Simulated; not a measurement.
**Gradients around a point defect in InP with Te replacing P**

Defect: Te replacing P, cell charge +1, 54 atoms; a supercell of InP (zinc blende type, F-43m) built from a COD entry, with the ions relaxed around the defect (PBE).

Space group F-43m (No. 216); a = 17.6061 Å.

```csv
site,Wyckoff,site symmetry,x,y,z
In1,16e,.3m,0.4076,0.0924,0.4076
In3,24g,2.mm,0.7500,0.0837,0.7500
In5,48h,..m,0.7512,0.9170,0.5830
In14,4d,-43m,0.7500,0.7500,0.7500
In18,16e,.3m,0.0834,0.5834,0.9166
Te,4a,-43m,0.5000,0.0000,0.5000
P29,48h,..m,0.6681,0.9985,0.6681
P32,16e,.3m,0.8332,0.8332,0.6668
P36,16e,.3m,0.1667,0.6667,0.8333
P42,24f,2.mm,0.0000,0.6661,0.0000
```

One atom of each set is listed; the run and its k-mesh use a cell of 54 atoms with edges of 12.45, 12.45, 12.45 Å.

Level of theory: DFT, PBE, plane waves and PAW (field gradients read without the response of the frozen cores, which leaves them typically 4 to 6 % off), scalar-relativistic, 420 eV cutoff, Γ-centred 3×3×3 k-points, Fermi–Dirac smearing 0.01 eV, cell charge +1.

Conventions: |V_zz| ≥ |V_yy| ≥ |V_xx|, η = (V_xx − V_yy)/V_zz, C_Q = eQV_zz/h.

Moments used: Q(115In) = 772.0 mb. A dash for C_Q marks nuclei without such a moment.

(1) List the sites by distance from the defect with their parameters.

Results:

(1) The run is not spin-polarised.

```tsv
site	atoms alike	distance (Å)	V_zz (10²¹ V/m²)	η	C_Q (MHz)
Te	1	0.00	0.00	–	–
In1	4	2.82	13.80	0.00	258
P29	12	4.19	0.91	0.42	–
In5	12	4.88	-1.28	0.41	-23.9
P42	6	5.88	0.14	0.58	–
In3	6	6.40	-0.59	0.13	-11.0
P36	4	7.19	-0.035	0.00	–
P32	4	7.19	-0.054	0.00	–
In18	4	7.62	-0.12	0.00	-2.23
In14	1	7.62	0.00	–	0
```

In the pure host every site is cubic and has no gradient, so all of these come from the defect and its images; values under about 0.05 can also be noise of the relaxation.

The impurity has 4 In at 2.82 Å.

The defect repeats with the cell of 54 atoms, so it feels its images. In3, P36, P32, In18 and In14 lie about as near to a second image as to the first, so V_zz and η there (zeros too) aren't those beside a lone defect. The relaxation keeps the site symmetry -43m of the start, so the impurity can't leave its site; a start off the site could end lower. A uniform background compensates the cell's charge. Without spin–orbit coupling the gradients at and beside Te can be off by some per cent, at some sites by more. With a gap of 0.7 eV on this mesh, small gradients can still move by 0.1 × 10²¹ V/m² or more as the k-mesh gets denser.

The relaxation (4 steps) took 2.5 min of wall time (9.7 min of CPU time) and 5.6 GiB at its peak, on 4 threads of Intel Xeon Platinum 8488C (Sapphire Rapids) (x86_64; 16 cores open to the job, memory cap 8.0 GiB, no GPU), a shared host with a load of 0.2 a core.
